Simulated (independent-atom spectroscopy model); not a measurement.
# Photoelectron survey of Ti₂InN

Material: Ti₂InN, density 6.498 g/cm³ (from a DFT-relaxed cell). Peak areas are calculated for a homogeneous solid (computed cross sections, dipole angular factors, TPP-2M paths, tabulated binding energies of the elements, no chemical shifts). The TPP-2M gap parameter is set to 0, which shortens the paths if the solid is an insulator. Listed are full shells bound by more than 14 eV, with kinetic energy above 150 eV and area above 1 % of the strongest (a doublet is listed only if both partners pass the cuts on binding and kinetic energy, and then whole if its stronger partner passes 1 %); Auger lines and the 2s levels of N, O and F are left out, and shallow levels are bands in real solids.

Conditions: photon energy 1486.7 eV, 90° between source and analyser.

Peaks as binding energy (eV) (assignment, relative intensity): 16.9 (In 4d5/2, 13.4), 17.7 (In 4d3/2, 9.4), 32.6 (Ti 3p, 16.3), 58.7 (Ti 3s, 10.5), 73.5 (In 4p, 25.7), 122.9 (In 4s, 8.0), 401.6 (N 1s, 16.3), 443.9 (In 3d5/2, 100.0), 451.4 (In 3d3/2, 68.9), 453.8 (Ti 2p3/2, 80.1), 460.2 (Ti 2p1/2, 41.1), 560.9 (Ti 2s, 52.6), 665.3 (In 3p3/2, 61.8), 703.2 (In 3p1/2, 29.3), 827.2 (In 3s, 20.3).

Task: How do the shares of the listed intensity compare with the atomic fractions?

Result: In: 60.8 % of the intensity, 25.0 % of the atoms; Ti: 36.2 % of the intensity, 50.0 % of the atoms; N: 2.9 % of the intensity, 25.0 % of the atoms. Subshell cross sections and mean free paths differ from peak to peak.
